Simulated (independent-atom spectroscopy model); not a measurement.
Simulated microprobe data: single-scattering Monte Carlo (8000 tracks, Dirac elastic cross sections, Joy-Luo stopping), k-ratios against notional pure-element standards, absorption on the way out, no fluorescence or Coster-Kronig feeding. H to Be give no line.

**Question.** At 15 keV and take-off angle 40° a compound of density 5.131 g/cm³ gives the k-ratios Ba Lα 0.364, Zn Kα 0.408, P Kα 0.147. It holds only these elements. What is its simplest formula?

**Answer.** The composition follows by iterating the matrix correction: BaZn₂P₂, with mass fractions Ba 41.6 %, Zn 39.6 %, P 18.8 %. The matrix corrections, mass fraction over k-ratio, are Ba 1.14, Zn 0.97, P 1.28; the escaping fractions of the generated X-rays are Ba 0.93, Zn 0.98, P 0.63.

Run: 0.68 s of CPU time on 1 thread of Intel(R) Xeon(R) Processor @ 2.60GHz (shared host), peak memory 0.87 GiB. The time includes the standards where they had not yet been cached.
